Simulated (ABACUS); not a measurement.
TiNi under changes of volume

One of the cells (13.340 Å³/atom); the others are scaled copies at fixed shape and fractional positions:

```
Ni Ti
1.0
     2.98807    0.00000    0.00000
     0.00000    2.98807    0.00000
     0.00000    0.00000    2.98807
Ni Ti
1 1
Direct
  0.00000 0.00000 0.00000
  0.50000 0.50000 0.50000
```

The cell comes from a database or a generator and needn't be the stable form of this composition.

| Property | Result |
| --- | --- |
| Program | ABACUS 3.10.1 |
| Functional | PBE |
| Potentials or basis | PseudoDojo NC SR 0.4.1 PBE standard |
| Cutoff | 1333 eV |
| Density cutoff | 5333 eV |
| Basis | plane waves |
| k mesh | 9 × 9 × 9 |
| Occupations | fermi-dirac, width 0.05 eV |
| Spin | collinear spin, ferromagnetic start |
| Starting moments | [1.0, 1.0] μB |

```csv
volume (Å³/atom),energy over the lowest point (meV/atom),pressure (GPa)
12.539,51.80,16.2
12.806,?,?
13.073,12.95,7.6
13.340,3.56,3.9
13.606,0.00,0.6
13.873,1.70,-2.4
14.140,8.13,-5.1
```

Q: What does the run at 12.806 Å³/atom give?

A: Energy over the lowest point 28.79 meV/atom; pressure 11.7 GPa.

Worked out: A Birch-Murnaghan fit of order 3 (a polynomial in V^(-2/3)) to the other rows has its minimum at 13.65 Å³/atom with B0 = V·E''(V) = 159 GPa and B' = 4.2. It gives 28.79 meV/atom at 12.806 Å³/atom, against the run's 28.79, and -dE/dV = 11.6 GPa, against 11.7.

Energies are extrapolated to zero smearing.

Time and hardware: 7 timed runs behind this (PBE equation of state; inputs of 2 atoms) took 10 to 17 s of wall time each (median 13 s), on 4 MPI ranks of AMD EPYC 9R45 (Zen 5). Launch command: `OMP_NUM_THREADS=1 mpirun -np 4 abacus > log`. The hosts were shared, so the times are rough.
